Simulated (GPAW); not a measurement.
Runs of GPAW 26.7.0 on HfPbO3. It takes space group Pm-3m (No. 221, cubic). The conventional cell has a = 4.128 Å, b = 4.128 Å, c = 4.128 Å, α = 90.00°, β = 90.00°, γ = 90.00°. Pb (site symmetry m-3m) is surrounded by 12 O at 2.92 Å. Hf (site symmetry m-3m) has 6 O at 2.06 Å as nearest neighbours. O (site symmetry 4/mmm) is surrounded by 2 Hf at 2.06 Å. The cell comes from a database or a generator and needn't be the stable form of this composition.

```tsv
task	cell	smearing	response ecut	maxiter	response k mesh	response bands	kernels	gap on the mesh (eV)
dielectric tensor	Pm-3m, 14.06 Å³/atom	fermi-dirac 0.001 eV	80 eV	150	7 × 7 × 7	62	["RPA"]	3.00
dielectric tensor	Pm-3m, 13.49 Å³/atom	fermi-dirac 0.001 eV	80 eV	150	7 × 7 × 7	62	["RPA"]	3.17
single point	Pm-3m, 14.35 Å³/atom	fermi-dirac 0.05 eV	-	120	-	-	-	2.92
dielectric tensor	Pm-3m, 13.78 Å³/atom	fermi-dirac 0.001 eV	80 eV	150	7 × 7 × 7	62	["RPA"]	(a)
```

Alike in all rows: level PBE; potentials or basis GPAW PAW data sets (gpaw-data 1.2.1), pw; no spin polarisation; k mesh 5 × 5 × 5; cutoff (eV) 600.

Q: Estimate the missing entries.

A: (a) 3.08.

Caveats: spin-orbit coupling is left out, which as a rule narrows the gap of such compounds by several tenths of an eV; an odd mesh through Γ misses points on the zone boundary, where band edges often lie; the long-wavelength limit can be off by several per cent where d states take part (some runs); the cutoff is short for stress and forces, so pressures can be off by a GPa or more (some runs).

A k mesh can miss the band edges, and the runs leave out spin-orbit coupling on Hf, Pb.

Cost: 4 timed runs behind this (inputs of 5 atoms) needed 27 s to 4.2 min of wall time each, on one thread of Intel Xeon at 2.5 GHz (Skylake/Cascade Lake) or Intel Xeon at 2.7 GHz. Among them: PBE single point, 27 s. The hosts were shared with other jobs, which can slow a run.
